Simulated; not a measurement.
What a change of settings does to a run on LiCl

The cell is COD entry 1011314, as deposited and not checked against the literature; nothing was relaxed. It is an old determination, and later ones may differ.

First run: DFT, LDA, PAW with the program's default frozen-core files, scalar-relativistic.

Command: `dft run input.yaml --threads 1 --pin off --max-ram 2048MiB --backend cpu --events-out ev --progress --plain --runs-dir out` The run took 1.1 s on 1 thread of Intel(R) Xeon(R) 6975P-C (Granite Rapids), with other jobs on the host, peak memory 0.35 GiB.

```yaml
crystal:
  lattice:
    - [0.0, 2.56476, 2.56476]
    - [2.56476, 0.0, 2.56476]
    - [2.56476, 2.56476, 0.0]
  atoms:
    - { symbol: Li, position: [0.0, 0.0, 0.0] }
    - { symbol: Cl, position: [0.5, 0.5, 0.5] }
kpoints:
  mp_grid: { grid: [9, 9, 9] }
  band_path:
    path:
      - [0.0, 0.0, 0.0]
      - [0.5, 0.0, 0.5]
      - [0.625, 0.25, 0.625]
      - [0.375, 0.375, 0.75]
      - [0.0, 0.0, 0.0]
      - [0.5, 0.5, 0.5]
      - [0.5, 0.25, 0.75]
      - [0.5, 0.0, 0.5]
    npoints: 5
scf:
  occupations: { method: fermi_dirac, width: 0.03 }
hamiltonian:
  xc: lda
  pseudopotentials: { kind: paw }
output:
  forces: true
  stress: true
  eigenvalues: true
  efg: { contact_densities: true }
```

Result: converged; pressure -3.24 GPa; gap on the k mesh 5.99 eV (the mesh can miss the band edges); 6 SCF iterations.

The input is then changed:

```diff
@@ -30,3 +30,7 @@
   eigenvalues: true
   efg: { contact_densities: true }
+magnetization:
+  spin_polarized: true
+basis:
+  ecutwfc: "200 eV"
```

Question: What does the second run give?

Answer: It converged; pressure -2.22 GPa; moment 0.00 μB; 6 SCF iterations.

The results part of its log:

```
SCF 1 converged in 6 iterations: F = -1248.814568 eV  dr2 = 2.72e-10
  greatest PAW one-centre occupation: 0.996 electrons in one spin orbital (limit 2), on the Li atom at site 0 (counted from 0), in its partial waves of l = 0
NSCF: frozen V_eff on 36 k-points
SCF converged after 6 iterations
Magnetization: 0.0000 μB (5.0000 up, 5.0000 down)
Absolute magnetization: 0.0000 μB (∫|ρ↑−ρ↓|)
Spin contamination: 0.0000 ħ² per cell (⟨S²⟩ above its minimum at these occupations)
Per-site moments (μB) at R_I (Å): [(0.0, 1.0579635), (0.0, 1.0579635)]
Free energy (F): -1248.814568 eV
Harris-Foulkes:  -1248.814568 eV  (|F-HF|=3.28e-10)
Internal energy: -1248.814568 eV  (E = F + TS)
E sigma→0 (E₀):  -1248.814568 eV
Fermi energy:    4.612100 eV
--- Per-component energies (eV) ---
  E_band       = -103.820346
  E_kinetic    = 183.286949
  E_local      = -324.258084  (includes V_loc(G=0)·N_el)
  E_nonlocal   = -2.875645
  E_hartree    = 93.334339
  E_xc         = -117.001295
  E_vxc        = -135.973940  (∫ρ·V_xc dr)
  E_paw        = -644.005248  (= ΣΔE_a)
  E_vpaw       = -10.673137  (= ΣTr[D̂ρ^β])
  E_aug_tail   = 0.004835  (compensation charges beyond the density's cutoff)
  E_ewald      = -437.490911
  E_core_change = 0.190492  (= ΣΔE_core)
  E_smearing   = -0.000000  (= −TS)
  E_closure    = -0.000000  (closes the sum)
  Σ components = -1248.814568   (vs F -1248.814568, Δ=0.00e0)
--- Forces (eV/Å), atoms counted from 1 ---
  atom   1  Li    -0.00000000    -0.00000000     0.00000000
  atom   2  Cl     0.00000000    -0.00000000    -0.00000000
  max |Σ_I F_I| component: 9.24e-30 eV/Å
--- Stress (GPa, compression-positive) ---
       -2.217233      -0.000000       0.000000
        0.000000      -2.217233       0.000000
        0.000000       0.000000      -2.217233
  P = ⅓ Tr σ = -2.2172 GPa (-22.172 kbar)
--- PAW observables at the nuclei: V_zz in 10²¹ V/m², potentials from the cell's mean, atoms counted from 1 ---
  atom   1  Li V_zz =    +0.000000   η = 0.0000   by run symmetry: forbidden
            electrostatic potential = -162.452302 V   contact ρ = 91.124903 e/Å³   contact ρ_s (e/Å³): all electrons +0.000000, valence +0.000000
  atom   2  Cl V_zz =    +0.000000   η = 0.0000   by run symmetry: forbidden
            electrostatic potential = -1772.352353 V   contact ρ = 23904.114991 e/Å³   contact ρ_s (e/Å³): all electrons -0.000000, valence +0.000000
--- Band table (eV; the first three rows and the last of 70) ---
  k-point 0 ↑: bands = ["-41.1084", "-11.8875", "1.6030", "1.6030", "1.6030", "7.5688", "13.2902", "13.2902", "13.2902"]
  k-point 1 ↑: bands = ["-41.2108", "-11.8308", "1.0893", "1.5094", "1.5094", "7.8849", "12.5056", "13.1660", "13.1660"]
  k-point 2 ↑: bands = ["-41.2077", "-11.6693", "0.1449", "1.4263", "1.4263", "8.3683", "12.1169", "12.1908", "12.1908"]
  k-point 34 ↓: bands = ["-41.2138", "-11.0865", "-0.8323", "-0.4782", "0.5227", "10.7278", "11.0744", "11.3442", "12.4706"]
```
